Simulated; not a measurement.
NaCl and NaI in the rock salt type

The calculation used DFT PBE, scalar-relativistic, plane waves, PAW. Settings: cutoff 420 eV, Γ-centred meshes spaced at most about 0.3 Å⁻¹ (2π included), Gaussian smearing. No spin polarisation.

The zero of energy is the elements' standard structures at the same level (Cl₂ as a molecule); no fitted shifts are applied.

NaCl in the rock salt type (Fm-3m (No. 225); COD) has a = 5.696 Å, 23.10 Å³/atom, shortest distance 2.85 Å (Na–Cl), formation energy -1.848 eV/atom, a gap of 5.00 eV on its mesh:

```cif
data_structure
_symmetry_space_group_name_H-M 'P 1'
_symmetry_Int_Tables_number 1
_cell_length_a 4.0274
_cell_length_b 4.0274
_cell_length_c 4.0274
_cell_angle_alpha 60.000
_cell_angle_beta 60.000
_cell_angle_gamma 60.000
_cell_volume 46.19
loop_
_atom_site_label
_atom_site_type_symbol
_atom_site_fract_x
_atom_site_fract_y
_atom_site_fract_z
_atom_site_occupancy
Na1 Na 0.00000 0.00000 0.00000 1
Cl1 Cl 0.50000 0.50000 0.50000 1
```

Question: The element I takes the place of Cl, and the cell is relaxed in the same type. What changes?

Answer: NaI (COD) has a = 6.528 Å, 34.78 Å³/atom, shortest distance 3.26 Å (Na–I), formation energy -1.280 eV/atom, a gap of 3.58 eV on its mesh. The volume per atom changes by +50.6 % and the formation energy by +0.567 eV/atom (from unrounded values). The gap narrows by 1.42 eV. The covalent radius goes from 1.02 Å (Cl) to 1.39 Å (I), a change of +0.37 Å, and the nearest contact of that site goes from 2.85 Å (Cl–Na) to 3.26 Å (I–Na); the electronegativity goes from 3.16 to 2.66.

Space group Fm-3m (No. 225). a = 6.528 Å, b = 6.528 Å, c = 6.528 Å, α = 90.00°, β = 90.00°, γ = 90.00°
```
atom  site  symmetry       x       y       z
  Na    4a      m-3m  0.0000  0.0000  0.0000
   I    4b      m-3m  0.5000  0.0000  0.0000
```

Spin–orbit coupling, which can matter for I, is left out. Kohn–Sham gaps at this level usually fall short of measured ones. The missing spin–orbit coupling can work the other way here. The reference form of I is held partly by dispersion forces, which this level lacks. A negative formation energy doesn't yet make a cell stable against other compositions.
